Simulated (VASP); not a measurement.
AgI, 2 atoms in the cell. It takes space group Fm-3m (No. 225, cubic). The conventional cell has a = 6.169 Å, b = 6.169 Å, c = 6.169 Å, α = 90.00°, β = 90.00°, γ = 90.00°. Around I (site symmetry m-3m) lie 6 Ag at 3.08 Å. Ag (site symmetry m-3m) has 6 I at 3.08 Å as nearest neighbours. Measurements of this composition are mostly on another form, of space group No. 229.

| Quantity | Value |
| --- | --- |
| Program | VASP 6.6.1 |
| Task | single point |
| Functional | PBE |
| Potentials or basis | VASP PAW PBE potentials, release 64 (I, Ag) |
| Cutoff | 520 eV |
| k mesh | 4 × 4 × 4 |
| Occupations | fermi-dirac, width 0.04 eV |
| Spin | no spin polarisation |
| Dipole correction | no |
| Further INCAR settings | ALGO = Fast; EDIFF = 1e-06; NBANDS = 16 |

Potentials or basis: VASP PAW PBE potentials, release 64 (I, Ag).

Command:

```sh
$ cat potpaw_PBE.64/I/POTCAR potpaw_PBE.64/Ag/POTCAR > POTCAR
$ mpirun -np 1 vasp_std > vasp.out
```

Hardware: 1 thread of Intel(R) Xeon(R) Platinum 8488C (Sapphire Rapids), on a shared host.

Question: Estimate the wall time of this run.

Answer: Run time: 7.3 s on 1 thread of Intel(R) Xeon(R) Platinum 8488C (Sapphire Rapids) (shared host), peak memory 0.17 GiB. Counts: scf iterations 12, k points 8.
